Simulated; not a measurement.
# Ge: equation of state with r2SCAN

Crystal: Ge.

```
Ge
1.0
     4.05040    0.00000    0.00000
    -2.02520    3.50775    0.00000
     0.00000    0.00000   10.99336
Ge
4
Direct
  0.66667 0.33333 0.41485
  0.33333 0.66667 0.91485
  0.00000 0.00000 0.47745
  0.00000 0.00000 0.97745
```

This isn't the form of Ge at room conditions, which is diamond.

| Property | Result |
| --- | --- |
| Program | unnamed code |
| Task | equation of state |
| Functional | r2SCAN |
| Potentials or basis | built-in PAW |
| Cutoff | 500 eV |
| Density cutoff | 2000 eV |
| k mesh | 6 × 6 × 2 |
| Occupations | fermi-dirac, width 0.05 eV |
| Spin | no spin polarisation |

The equilibrium volume is 36.84 Å³/atom (rough: see the caveat) and the bulk modulus at fixed shape and positions is 36 GPa (rough).

Energy against volume, from the lowest point:
```
volume (Å³/atom)  energy (meV/atom)
          36.705               0.00
          37.486               1.14
          38.267               5.62
          39.048              13.01
          39.829              22.99
          40.610              35.25
          41.391              49.51
```

All runs of the series together: 52 s on 2 threads of Intel(R) Xeon(R) Platinum 8375C CPU @ 2.90GHz (Ice Lake), with other jobs on the host.

Caveat: the minimum lies near or beyond the end of the volumes run; the cell was scaled at fixed shape and fractional positions, which overstates the stiffness of a crystal with free parameters, most of all of layers and chains; the PAW data sets were made with another functional, which shifts forces and pressure a little.
